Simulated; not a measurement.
A plane-wave DFT run (scalar-relativistic PAW potentials unless the input names others): input and command.

```yaml
crystal:
  lattice:
    - [4.3342275204, 0.0, 0.0]
    - [-2.1671137602, 3.7535511384, 0.0]
    - [0.0, 0.0, 5.262552]
  atoms:
    - { symbol: Ba, position: [0.0, 0.0, 0.0016727831] }
    - { symbol: Al, position: [0.6666666667, 0.3333333333, 0.4646662358] }
    - { symbol: Si, position: [0.3333333333, 0.6666666667, 0.5438791602] }
    - { symbol: H, position: [0.6666666667, 0.3333333333, 0.1326828209] }
basis:
  ecutwfc: 420
kpoints:
  mp_grid: { grid: [6, 6, 6] }
hamiltonian:
  xc: pbe
  pseudopotentials: { kind: nc }
scf:
  occupations: { method: gaussian, width: 0.02 }
  max_iter: 60
output:
  forces: true
  eigenvalues: true
  stress: true
magnetization:
  spin_polarized: true
  spin_orbit: true
```

```bash
dft run input.yaml --threads 1 --pin off --max-ram 2560MiB --backend cpu --events-out ev --progress --plain --runs-dir out
```

Question: What is wrong with this input?

Answer: The program refuses it, because of spin-orbit coupling on scalar files and without noncollinear: true (magnetization: not typed → {"spin_polarized": true, "spin_orbit": true}; hamiltonian.pseudopotentials: not typed → {"kind": "nc"}). Without those keys it is accepted.

Abridged log:
```
Error: 2 input errors — fix all and re-run
  1. inconsistent input (magnetization.spin_orbit, magnetization.noncollinear): true requires noncollinear: true — spin–orbit coupling acts on 2-spinor wavefunctions; set both flags
  2. inconsistent input (magnetization.spin_orbit, hamiltonian.pseudopotentials.kind): true requires a fully-relativistic hamiltonian.pseudopotentials.kind (nc_fr or paw_fr), or kind: all_electron without datasets and paw, which then solves Dirac's equation on LAPW. paw_fr resolves this project's PAW files (source: dft) by j as it reads them
```